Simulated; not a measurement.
**YVSe2O8: a single-point run**

The task is a single point on YVSe2O8 that gives the gradients at the nuclei.

Program: an electronic-structure code. Level of theory: DFT, PBE, plane-wave PAW, default files, scalar-relativistic. These are calculated values, not measurements.

## 1. The system as given

It takes space group Aem2 (No. 39, orthorhombic). The conventional cell has a = 10.744 Å, b = 7.369 Å, c = 8.110 Å, α = 90.00°, β = 90.00°, γ = 90.00°. Around Y (site symmetry 2) lie 8 O at 2.34 to 2.45 Å. V (site symmetry 2) is surrounded by 5 O at 1.64 to 1.97 Å. Se (site symmetry m) is surrounded by 3 O at 1.73 to 1.76 Å. Around O (site symmetry 1) lie 1 Se at 1.76 Å and 1 V at 1.97 Å. O (site symmetry 2) has 1 V at 1.64 Å as nearest neighbours. O (site symmetry m) has 2 V at 1.90 Å as nearest neighbours. O (site symmetry m) is surrounded by 1 Se at 1.73 Å and 2 Y at 2.34 Å. Only part of the 10 independent sites is listed.

As a file:

```
Y V Se O
1.0
    10.74384    0.00000    0.00000
     0.00000    3.68428    4.05508
     0.00000   -3.68428    4.05508
Y V Se O
2 2 4 16
Direct
  0.50000 0.84291 0.84291
  0.50000 0.34291 0.34291
  0.00000 0.85740 0.85740
  0.00000 0.35740 0.35740
  0.77464 0.94911 0.44911
  0.22536 0.44911 0.94911
  0.70064 0.40614 0.90614
  0.29935 0.90614 0.40614
  0.82410 0.87670 0.75290
  0.17589 0.75290 0.87670
  0.17589 0.37670 0.25290
  0.82410 0.25290 0.37670
  0.00000 0.06017 0.06017
  0.00000 0.56017 0.56017
  0.96548 0.57214 0.07214
  0.03452 0.07214 0.57214
  0.62250 0.01921 0.51921
  0.37750 0.51921 0.01921
  0.63545 0.60569 0.10569
  0.36455 0.10569 0.60569
  0.61149 0.15680 0.01832
  0.38851 0.01832 0.15680
  0.38851 0.65680 0.51832
  0.61149 0.51832 0.65680
```

## 2. Input and run

Input file input.yaml:

```yaml
crystal:
  lattice:
    - [10.743837, 0.0, 0.0]
    - [0.0, 3.684283, 4.055081]
    - [0.0, -3.684283, 4.055081]
  atoms:
    - { symbol: "Y", position: [0.5, 0.842911, 0.842911] }
    - { symbol: "Y", position: [0.5, 0.342911, 0.342911] }
    - { symbol: V, position: [0.0, 0.857401, 0.857401] }
    - { symbol: V, position: [0.0, 0.357401, 0.357401] }
    - { symbol: Se, position: [0.774642, 0.949109, 0.449109] }
    - { symbol: Se, position: [0.225358, 0.449109, 0.949109] }
    - { symbol: Se, position: [0.700645, 0.406136, 0.906136] }
    - { symbol: Se, position: [0.299355, 0.906136, 0.406136] }
    - { symbol: O, position: [0.824105, 0.876703, 0.752897] }
    - { symbol: O, position: [0.175895, 0.752897, 0.876703] }
    - { symbol: O, position: [0.175895, 0.376703, 0.252897] }
    - { symbol: O, position: [0.824105, 0.252897, 0.376703] }
    - { symbol: O, position: [0.0, 0.060174, 0.060174] }
    - { symbol: O, position: [0.0, 0.560174, 0.560174] }
    - { symbol: O, position: [0.965479, 0.57214, 0.07214] }
    - { symbol: O, position: [0.034521, 0.07214, 0.57214] }
    - { symbol: O, position: [0.622503, 0.019214, 0.519214] }
    - { symbol: O, position: [0.377497, 0.519214, 0.019214] }
    - { symbol: O, position: [0.635451, 0.60569, 0.10569] }
    - { symbol: O, position: [0.364549, 0.10569, 0.60569] }
    - { symbol: O, position: [0.611492, 0.156803, 0.018321] }
    - { symbol: O, position: [0.388508, 0.018321, 0.156803] }
    - { symbol: O, position: [0.388508, 0.656803, 0.518321] }
    - { symbol: O, position: [0.611492, 0.518321, 0.656803] }
kpoints:
  mp_grid: { grid: [2, 4, 4] }
scf:
  occupations: { method: fermi_dirac, width: 0.02 }
  max_iter: 100
hamiltonian:
  xc: pbe
  pseudopotentials: { kind: paw }
output:
  forces: true
  stress: true
  populations: true
  efg:
    quadrupole_moments_barn: { V: -0.052, O: -0.02558 }
    contact_densities: true
basis:
  ecutrho_ratio: 2
```

Command:

```console
> dft run input.yaml --threads 1 --pin off --max-ram 2560MiB --backend cpu --events-out ev --progress --plain --runs-dir out
```

**Question.** How will this run end, and is anything wrong with its input?

The run converged and reported no error, with warnings (cutoff below recommended, gradients without spin orbit). Its log warns: «basis.ecutrho_ratio = 2 (ecutrho = 840 eV) is below the records' recommended 1680 eV»

The suspect setting: basis.ecutrho_ratio is 2. The grid or cutoff for the density and potential is too coarse for the wavefunction basis: a density holds Fourier components up to twice the waves' wavevector.

Run again and compare: delete basis.ecutrho_ratio (the default then holds).

Run times: of two timed runs behind this (inputs of 24 atoms), the shorter took 60 s of wall time and the longer 66 s, on one thread of AMD EPYC 7R13 (Zen 3). The hosts were shared, so the times are rough. The program was a development build.
